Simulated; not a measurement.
# SbAs (R3m): further runs

Aim: see how the results for SbAs move with the level of theory and the settings. Levels: revPBE+D3(BJ), PBE, LDA. Tasks: relaxation of cell and atoms, single point.

All numbers are computed with an electronic-structure code; they aren't measurements. Logs are shortened: lines on timing, memory, paths and dates and some standing lists are left out, and cuts for length are marked.

**1. Starting point**

The structure is trigonal, space group R3m (No. 160). The conventional cell has a = 4.065 Å, b = 4.065 Å, c = 11.150 Å, α = 90.00°, β = 90.00°, γ = 120.00°. Sb (site symmetry 3m) is surrounded by 3 As at 2.73 Å. As (site symmetry 3m) has 3 Sb at 2.73 Å as nearest neighbours.

The cell is a database's computed one.

**2. Relaxation of cell and atoms, revPBE+D3(BJ)**

The input, input.yaml:

```yaml
crystal:
  lattice:
    - [2.0327141219, 1.1735880455, 3.7165943]
    - [-2.0327141219, 1.1735880455, 3.7165943]
    - [0.0, -2.3471760909, 3.7165943]
  atoms:
    - { symbol: Sb, position: [0.77090159, 0.77090159, 0.77090159] }
    - { symbol: As, position: [0.22910041, 0.22910041, 0.22910041] }
kpoints:
  mp_grid: { grid: [8, 8, 8] }
scf:
  occupations: { method: fermi_dirac, width: 0.05 }
hamiltonian:
  xc: revpbe
  dispersion: d3bj
  pseudopotentials: { kind: all_electron, lapw: { basis_error: 0.001 } }
output:
  forces: true
  stress: true
relax:
  f_tol: 0.005
  max_steps: 60
  cell: {}
```

Potentials or basis: all-electron LAPW, scalar-relativistic.

Command:

```bash
$ dft run input.yaml --threads 1 --pin off --max-ram 3072MiB --backend cpu --events-out ev --progress --plain --runs-dir out
```

Log:

```text
Warning: RAYON_NUM_THREADS=1 ignored (pool sized by the plan → 1); use --threads N
The last accepted step is kept in <dir> (removed where the run ends without a failure and the disk answers)
LAPW: plane waves up to 8.443 Å⁻¹, error target 1.0e-3 eV per atom; small_component_spin mean_spin; As in spheres of 1.285 Å, 23 of its electrons in bands, Dirac shells []; Sb in spheres of 1.362 Å, 23 of its electrons in bands, Dirac shells [] (how accurate: hamiltonian.pseudopotentials.lapw.basis_error, Limitations)
Engine: dft, x86_64-unknown-linux-gnu
Pseudopotentials: kind: all_electron
Pseudopotential: Sb, LAPW, valence charge 23, lapw/all_electron/scalar/gaussian/Sb, Koelling and Harmon's equation, gaussian nucleus
Pseudopotential: As, LAPW, valence charge 23, lapw/all_electron/scalar/gaussian/As, Koelling and Harmon's equation, gaussian nucleus
Functional definition: revPBE
  parameter kappa = 1.245
  parameter beta = 0.06672455060314922
  exchange = pbe_x(kappa = kappa, mu = beta*pi^2/3)
  correlation = pbe_c(beta = beta)
Crystal: 2 atoms, lattice volume = 53.197 Å³
Basis set: ecut = 271.58141085356084 eV, 549 PW (Γ), exchange–correlation at level 2
Bands: 28, of which v1, the nominal top of the filled ones, is band 23 counted from 1 (22 counted from 0)
Symmetry: 6 space group operations
Space group: R3m (ITA 160), of the structure as read, at distance tolerance 3.8e-5 Å
k-points: 65 of 512 (time reversal used)
Non-local potential: Sb, projectors of the file, none
Non-local potential: As, projectors of the file, none
Initial density: superposition of atomic densities (chi_scale 0.1, normalization cell, long waves kept (reshape's long-wave potential 0.00 eV rms))
Initial wavefunctions: plane waves of lowest kinetic energy (no species holds an atomic orbital)
Functional: x = revpbe(κ = 1.245, μ = 0.2195149727645171), c = pbe(β = 0.06672455060314922)
iter 1 solved again at ethr=6.81e-4 eV; its pass at ethr=1.00e-1 eV (dr2=3.13e-1 eV) is discarded
SCF iter   1: F=—  HF=-237904.197605 eV  |F-HF|=—  |Δ(HF+E_count)|=         —  Δρ=1.97e-2  dr2=3.15e-1  ethr=6.81e-4  ⟨swp⟩=2.2  Hψ=11531  notcnv=0
preconditioner: auto → none  [insulator: Δε(μ)=0.189 eV  Ē_g=10.185 eV  σ=0.050 eV  W_gap=0.51  n_scr=14 (ndim 8)  ℏωp=16.1 eV  f_vac=0.022  D(μ)=0.16/eV (n_scr^D=0)  ε∞_Penn≈3.5]
SCF iter   2: F=—  HF=-237904.154997 eV  |F-HF|=—  |Δ(HF+E_count)|=   4.26e-2  Δρ=8.87e-3  dr2=4.88e-2  ethr=6.81e-4  ⟨swp⟩=2.1  Hψ=5468  notcnv=0
SCF iter   3: F=—  HF=-237904.143981 eV  |F-HF|=—  |Δ(HF+E_count)|=   1.10e-2  Δρ=4.85e-3  dr2=1.18e-2  ethr=1.06e-4  ⟨swp⟩=2.0  Hψ=5474  notcnv=0
iter 4 solved again at ethr=2.31e-6 eV; its pass at ethr=2.56e-5 eV (dr2=1.06e-3 eV) is discarded
SCF iter   4: F=—  HF=-237904.145075 eV  |F-HF|=—  |Δ(HF+E_count)|=         —  Δρ=1.53e-3  dr2=1.06e-3  ethr=2.31e-6  ⟨swp⟩=2.0  Hψ=8874  notcnv=0
the basis was enlarged: its passes take 229.8 KiB over the memory plan, 1 of 1 planned eigensolver slots
[... 67 lines left out ...]
iter 3 solved again at ethr=6.28e-8 eV; its pass at ethr=9.94e-7 eV (dr2=2.89e-5 eV) is discarded
SCF iter   3: F=—  HF=-237904.215885 eV  |F-HF|=—  |Δ(HF+E_count)|=   3.70e-5  Δρ=1.87e-4  dr2=2.88e-5  ethr=6.28e-8  ⟨swp⟩=2.0  Hψ=8756  notcnv=0
SCF iter   4: F=—  HF=-237904.215889 eV  |F-HF|=—  |Δ(HF+E_count)|=   3.92e-6  Δρ=6.07e-5  dr2=2.59e-6  ethr=6.26e-8  ⟨swp⟩=2.0  Hψ=5036  notcnv=0
SCF iter   5: F=—  HF=-237904.215889 eV  |F-HF|=—  |Δ(HF+E_count)|=   5.50e-8  Δρ=3.61e-5  dr2=8.56e-7  ethr=5.63e-9  ⟨swp⟩=2.3  Hψ=5057  notcnv=0
SCF iter   6: F=—  HF=-237904.215889 eV  |F-HF|=—  |Δ(HF+E_count)|=   6.28e-7  Δρ=1.25e-5  dr2=1.14e-7  ethr=1.86e-9  ⟨swp⟩=3.0  Hψ=5285  notcnv=0
SCF iter   7: F=-237904.215889 eV  HF=-237904.215889 eV  |F-HF|=5.59e-9  |Δ(HF+E_count)|=   5.05e-8  Δρ=4.82e-6  dr2=1.43e-8  ethr=2.47e-10  ⟨swp⟩=3.0  Hψ=5327  notcnv=0
SCF 6 converged in 7 iterations: F = -237904.215889 eV  dr2 = 1.43e-8
relax step   6: F+E_penalty+E_count = -237904.21588931 eV  Δ(F+E_penalty+E_count) = -1.168e-4 eV  max|allowed force component| = 2.831e-3 eV/Å  Δτ_max = 0.0000 Å  P = -0.013 GPa  Ω = 48.379 Å³  (7 SCF iters, accepted)
Basis set: ecut = 289.32586714170634 eV, 543 PW (Γ), exchange–correlation at level 2
iter 1 solved again at ethr=3.32e-11 eV; its pass at ethr=1.00e-1 eV (dr2=1.53e-8 eV) is discarded
SCF iter   1: F=—  HF=-237904.215967 eV  |F-HF|=—  |Δ(HF+E_count)|=         —  Δρ=9.56e-6  dr2=1.61e-8  ethr=3.32e-11  ⟨swp⟩=7.1  Hψ=13674  notcnv=0  reapply=4
preconditioner: auto → Kerker (q_TF=auto, 2.705 Å⁻¹)  [metal: Δε(μ)=0.048 eV  Ē_g=10.549 eV  σ=0.050 eV  W_gap=0.23  n_scr=14 (ndim 8)  ℏωp=16.9 eV  f_vac=0.037  D(μ)=0.34/eV (n_scr^D=0)]
SCF iter   2: F=-237904.215967 eV  HF=-237904.215967 eV  |F-HF|=1.96e-7  |Δ(HF+E_count)|=   5.38e-7  Δρ=5.49e-6  dr2=8.47e-9  ethr=3.32e-11  ⟨swp⟩=3.0  Hψ=5374  notcnv=0
SCF 7 converged in 2 iterations: F = -237904.215967 eV  dr2 = 8.47e-9
relax step   7: F+E_penalty+E_count = -237904.21596740 eV  Δ(F+E_penalty+E_count) = -7.809e-5 eV  max|allowed force component| = 2.853e-3 eV/Å  Δτ_max = 0.0000 Å  P = -0.013 GPa  Ω = 48.379 Å³  stress off target by 3.82e-2 GPa  SCF on the basis re-selected at this cell (its energy is not comparable with the rows above)  (2 SCF iters)
basis re-selected at this cell: Δ(F+E_penalty+E_count) = -7.809e-5 eV, ΔP = -0.001 GPa vs the last step (what re-selecting the basis moved, after the strain that the cell walked since its last selection, with what the two solves' SCF thresholds leave and, on support functions, any second-order correction that the steps lacked; it is no measure of the basis error at this ecutwfc). This SCF's stress stands 3.82e-2 GPa from its target on what of the cell is left free (relax.cell.stress_tol is 5.00e-2 GPa) and its largest allowed force component is 2.85e-3 eV/Å (relax.f_tol is 5.00e-3 eV/Å): within both
SCF converged after 2 iterations
Free energy (F): -237904.215967 eV
Harris-Foulkes:  -237904.215967 eV  (|F-HF|=1.96e-7)
Internal energy: -237904.213142 eV  (E = F + TS)
E sigma→0 (E₀):  -237904.214555 eV
Entropy (-TS):   -0.002826 eV (-1.413 meV/atom)
Fermi energy:    13.476917 eV
--- Per-component energies (eV) ---
  E_band       = -2123.185579
  E_kinetic    = 248784.920315
  E_xc         = -6936.997429
  E_electrostatic = -479750.312336  (all electrons and nuclei)
  E_disp       = -1.823691  (pairwise vdW)
  E_smearing   = -0.002826  (= −TS)
  E_closure    = 0.000000  (closes the sum)
  E_atoms      = -237894.304339  (free atoms, spherical and without spin; not in F)
  Σ components = -237904.215967   (vs F -237904.215967, Δ=0.00e0)
  Basis errors (estimates in eV, not in F): energy 4.8e-4 per atom: plane waves 4.6e-4 (2.6e-4 summed), levels above the bands 1.6e-49, relativity 2.7e-8, radial functions 2.4e-5, core shells 9.1e-8; eigenvalues (radial functions only) 3.5e-7; not estimated: angular momenta, meshes, grids; target (lapw.basis_error) 1.0e-3; muffin-tin radii As 1.245 Å, Sb 1.320 Å
--- Forces (eV/Å), atoms counted from 1 ---
  atom   1  Sb    -0.00000000    -0.00000000    -0.00284687
  atom   2  As     0.00000000     0.00000000     0.00285847
  max |Σ_I F_I| component: 1.16e-5 eV/Å
--- Stress (GPa, compression-positive) ---
       -0.038218       0.000000      -0.000000
        0.000000      -0.038218       0.000000
       -0.000000       0.000000       0.037004
  P = ⅓ Tr σ = -0.0131 GPa (-0.131 kbar)
--- Relaxed structure (6 steps of the walk, 5 accepted, 1 SCFs on fresh bases) ---
  F+E_penalty+E_count = -237904.21596740 eV   max|allowed force component| = 2.853e-3 eV/Å   (the final SCF, on the basis selected at the relaxed cell)
  cell:  # Å, volume = 48.3791 Å³
    - [2.017254028476169, 1.1646621563799635, 3.4319878952865253]
    - [-2.017254028476169, 1.1646621563799635, 3.4319878952865253]
    - [3.552491371314707e-33, -2.329324312713756, 3.4319878953021936]
  atoms:
    - { symbol: Sb, position: [0.764413197961386, 0.764413197961386, 0.764413197961386] }
    - { symbol: As, position: [0.23558880203861388, 0.23558880203861388, 0.2355888020386139] }
```

Run time: 3.2 min. Hardware: 1 thread of Intel Xeon at 2.70GHz, shared host; peak memory 0.42 GiB.

What came out:

```yaml
Free_energy: -237904.2160 eV
Relaxed_volume: 24.19 Å³/atom
Relaxed_cell: a = 4.148 Å, b = 4.148 Å, c = 4.148 Å, α = 58.20°, β = 58.20°, γ = 58.20°
Space_group_after_relaxing_to_0.05_Å: R3m (No. 160)
Energy_gained_by_relaxing: 35.5 meV/atom
Ionic_steps: 6
Pressure_after_relaxing: 0.0 GPa
```

Forces in eV/Å, atoms in the order of the input:
```
Sb   0.000  0.000 -0.003
As   0.000  0.000  0.003
```

Stress tensor (GPa, compression positive):
```
-0.04  0.00  0.00
 0.00 -0.04  0.00
 0.00  0.00  0.04
```

The path:
```csv
step,energy change (eV),largest force (eV/Å),volume (Å³)
1,0.0000,0.1838,53.20
2,-0.0530,0.0782,47.33
3,-0.0682,0.0072,48.51
4,-0.0707,0.0035,48.31
5,-0.0708,0.0028,48.38
6,-0.0709,0.0029,48.38
```

Final structure:
```xyz
2
Lattice="2.0173 1.1647 3.4320 -2.0173 1.1647 3.4320 0.0000 -2.3293 3.4320" Properties=species:S:1:pos:R:3 pbc="T T T"
Sb    0.0000    0.0000    7.8704
As    0.0000    0.0000    2.4256
```

The run has no spin-orbit coupling, so splittings on Sb are missing.

**3. Single point, PBE**

Edit input.yaml of step 2 so:

```diff
@@ -11,6 +11,5 @@
 scf:
-  occupations: { method: fermi_dirac, width: 0.05 }
+  occupations: { method: gaussian, width: 0.027 }
 hamiltonian:
-  xc: revpbe
-  dispersion: d3bj
+  xc: pbe
   pseudopotentials: { kind: all_electron, lapw: { basis_error: 0.001 } }
@@ -19,5 +18,2 @@
   stress: true
-relax:
-  f_tol: 0.005
-  max_steps: 60
-  cell: {}
+  eigenvalues: true
```

Potentials or basis: all-electron LAPW, scalar-relativistic.

Command:

```bash
$ dft run input.yaml --threads 1 --pin off --max-ram 3072MiB --backend cpu --events-out ev --progress --plain --runs-dir out
```

Wall time 27 s (1 thread of Intel Xeon at 2.70GHz, shared host); peak memory 0.39 GiB.

The run converged. Its results:

```yaml
Free_energy: -237892.1419 eV
Pressure: 1.2 GPa
Largest_force: 0.161 eV/Å
Band_gap_on_the_k_mesh: none (metal or under the smearing width)
```

Forces on the atoms (eV/Å):
```
Sb   0.000  0.000 -0.161
As   0.000  0.000  0.161
```

Stress tensor (GPa, compression positive):
```
1.37 0.00 0.00
0.00 1.37 0.00
0.00 0.00 0.71
```

Levels at points of the mesh, in eV from the Fermi level:
| k point | band 19 | band 20 | band 21 | band 22 | band 23 | band 24 | band 25 | band 26 | band 27 | band 28 |
| --- | --- | --- | --- | --- | --- | --- | --- | --- | --- | --- |
| (0.00, 0.00, 0.00) | -13.70 | -5.64 | -2.36 | -1.92 | -1.92 | 1.77 | 2.74 | 2.74 | 5.98 | 5.98 |
| (0.00, 0.00, -0.50) | -11.53 | -9.95 | -2.45 | -2.43 | -0.56 | -0.31 | 0.36 | 0.99 | 7.74 | 8.43 |
| (0.00, -0.50, -0.50) | -11.42 | -8.67 | -5.55 | -3.91 | -3.77 | 1.51 | 4.88 | 5.82 | 6.53 | 9.66 |
| (-0.50, -0.50, -0.50) | -12.48 | -9.29 | -1.60 | -1.60 | -0.71 | 0.58 | 0.58 | 1.39 | 7.10 | 9.45 |

**4. Relaxation of cell and atoms, LDA**

Edit input.yaml of step 3 so:

```diff
@@ -11,5 +11,5 @@
 scf:
-  occupations: { method: gaussian, width: 0.027 }
+  occupations: { method: fermi_dirac, width: 0.05 }
 hamiltonian:
-  xc: pbe
+  xc: lda
   pseudopotentials: { kind: all_electron, lapw: { basis_error: 0.001 } }
@@ -18,2 +18,5 @@
   stress: true
-  eigenvalues: true
+relax:
+  f_tol: 0.01
+  max_steps: 60
+  cell: {}
```

Potentials or basis: all-electron LAPW, scalar-relativistic.

Command:

```bash
$ dft run input.yaml --threads 1 --pin off --max-ram 3072MiB --backend cpu --events-out ev --progress --plain --runs-dir out
```

Log:

```text
Warning: RAYON_NUM_THREADS=1 ignored (pool sized by the plan → 1); use --threads N
The last accepted step is kept in <dir> (removed where the run ends without a failure and the disk answers)
LAPW: plane waves up to 8.454 Å⁻¹, error target 1.0e-3 eV per atom; small_component_spin mean_spin; As in spheres of 1.285 Å, 23 of its electrons in bands, Dirac shells []; Sb in spheres of 1.362 Å, 23 of its electrons in bands, Dirac shells [] (how accurate: hamiltonian.pseudopotentials.lapw.basis_error, Limitations)
Engine: dft, x86_64-unknown-linux-gnu
Pseudopotentials: kind: all_electron
Pseudopotential: Sb, LAPW, valence charge 23, lapw/all_electron/scalar/gaussian/Sb, Koelling and Harmon's equation, gaussian nucleus
Pseudopotential: As, LAPW, valence charge 23, lapw/all_electron/scalar/gaussian/As, Koelling and Harmon's equation, gaussian nucleus
Functional definition: SPW92
  exchange = slater_x
  correlation = pw_c
Crystal: 2 atoms, lattice volume = 53.197 Å³
Basis set: ecut = 272.2807652387923 eV, 551 PW (Γ), exchange–correlation at level 2
Bands: 28, of which v1, the nominal top of the filled ones, is band 23 counted from 1 (22 counted from 0)
Symmetry: 6 space group operations
Space group: R3m (ITA 160), of the structure as read, at distance tolerance 3.8e-5 Å
k-points: 65 of 512 (time reversal used)
Non-local potential: Sb, projectors of the file, none
[... 102 lines left out ...]
relax step   9: F+E_penalty+E_count = -237661.29795702 eV  Δ(F+E_penalty+E_count) = -1.295e-7 eV  max|allowed force component| = 8.876e-5 eV/Å  Δτ_max = 0.0000 Å  P = -0.003 GPa  Ω = 49.039 Å³  stress off target by 4.11e-3 GPa  SCF on the basis re-selected at this cell (its energy is not comparable with the rows above)  (2 SCF iters)
basis re-selected at this cell: Δ(F+E_penalty+E_count) = -1.295e-7 eV, ΔP = +0.000 GPa vs the last step (what re-selecting the basis moved, after the strain that the cell walked since its last selection, with what the two solves' SCF thresholds leave and, on support functions, any second-order correction that the steps lacked; it is no measure of the basis error at this ecutwfc). This SCF's stress stands 4.11e-3 GPa from its target on what of the cell is left free (relax.cell.stress_tol is 5.00e-2 GPa) and its largest allowed force component is 8.88e-5 eV/Å (relax.f_tol is 1.00e-2 eV/Å): within both
SCF converged after 2 iterations
Free energy (F): -237661.297957 eV
Harris-Foulkes:  -237661.297957 eV  (|F-HF|=1.34e-9)
Internal energy: -237661.295883 eV  (E = F + TS)
E sigma→0 (E₀):  -237661.296920 eV
Entropy (-TS):   -0.002074 eV (-1.037 meV/atom)
Fermi energy:    12.805064 eV
--- Per-component energies (eV) ---
  E_band       = -2141.164581
  E_kinetic    = 248455.842717
  E_xc         = -6691.837904
  E_electrostatic = -479425.300696  (all electrons and nuclei)
  E_smearing   = -0.002074  (= −TS)
  E_closure    = 0.000000  (closes the sum)
  E_atoms      = -237651.061745  (free atoms, spherical and without spin; not in F)
  Σ components = -237661.297957   (vs F -237661.297957, Δ=0.00e0)
  Basis errors (estimates in eV, not in F): energy 4.5e-4 per atom: plane waves 4.3e-4 (2.5e-4 summed), levels above the bands 6.4e-51, relativity 5.5e-9, radial functions 2.2e-5, core shells 8.0e-8; eigenvalues (radial functions only) 3.5e-7; not estimated: angular momenta, meshes, grids; target (lapw.basis_error) 1.0e-3; muffin-tin radii As 1.251 Å, Sb 1.326 Å
--- Forces (eV/Å), atoms counted from 1 ---
  atom   1  Sb    -0.00000000     0.00000000     0.00008884
  atom   2  As     0.00000000    -0.00000000    -0.00008869
  max |Σ_I F_I| component: 1.56e-7 eV/Å
--- Stress (GPa, compression-positive) ---
       -0.003144      -0.000000      -0.000000
       -0.000000      -0.003144      -0.000000
       -0.000000      -0.000000      -0.004114
  P = ⅓ Tr σ = -0.0035 GPa (-0.035 kbar)
--- Relaxed structure (7 steps of the walk, 6 accepted, 2 SCFs on fresh bases) ---
  F+E_penalty+E_count = -237661.29795702 eV   max|allowed force component| = 8.876e-5 eV/Å   (the final SCF, on the basis selected at the relaxed cell)
  cell:  # Å, volume = 49.0393 Å³
    - [2.0170763644599328, 1.1645595820125771, 3.479433537384856]
    - [-2.0170763644599328, 1.1645595820125771, 3.479433537384856]
    - [1.2704598428901117e-33, -2.3291191639783446, 3.4794335374005234]
  atoms:
    - { symbol: Sb, position: [0.7664840209746085, 0.7664840209746085, 0.7664840209746087] }
    - { symbol: As, position: [0.23351797902539148, 0.23351797902539148, 0.23351797902539156] }
```

Wall time 3.3 min (1 thread of Intel Xeon at 2.70GHz, shared host); peak memory 0.41 GiB.

What came out:

| Item | Value |
| --- | --- |
| Free energy | -237661.2980 eV |
| Relaxed volume | 24.52 Å³/atom |
| Relaxed cell | a = 4.187 Å, b = 4.187 Å, c = 4.187 Å, α = 57.60°, β = 57.60°, γ = 57.60° |
| Space group after relaxing (to 0.05 Å) | R3m (No. 160) |
| Energy gained by relaxing | 24.3 meV/atom |
| Ionic steps | 8 |
| Pressure after relaxing | 0.0 GPa |

The path:
```
step  energy change (eV)  largest force (eV/Å)  volume (Å³)
   1              0.0000                0.0010        53.20
   2             -0.0272                0.0819        47.40
   3             -0.0455                0.0239        49.41
   4             -0.0482                0.0434        49.27
   5             -0.0486                0.0054        49.05
   6             -0.0487                0.0054        49.05
   7             -0.0487                0.0001        49.04
   8             -0.0487                0.0001        49.04
```

Final structure:
```yaml
crystal:
  lattice:
    - [2.01708, 1.16456, 3.47943]
    - [-2.01708, 1.16456, 3.47943]
    - [0.00000, -2.32912, 3.47943]
  atoms:
    - { symbol: Sb, position: [0.76648, 0.76648, 0.76648] }
    - { symbol: As, position: [0.23352, 0.23352, 0.23352] }
```

Spin-orbit coupling is left out, which matters for the levels of Sb.

**5. The runs side by side**

```tsv
task	level	cell	cutoff (eV)	smearing	pressure (GPa)	relaxed volume (Å³/atom)
relaxation of cell and atoms	revPBE+D3(BJ)	relaxed	-	fermi-dirac 0.05 eV	0.0	24.19
single point	PBE	as given	251	gaussian 0.027 eV	1.2	-
relaxation of cell and atoms	LDA	relaxed	-	fermi-dirac 0.05 eV	0.0	24.52
```

Alike in all rows: potentials or basis all-electron LAPW, scalar-relativistic; no spin polarisation; k mesh 8 × 8 × 8; basis error allowed 0.001 eV/atom.

Compare energies only between runs with the same functional and basis.
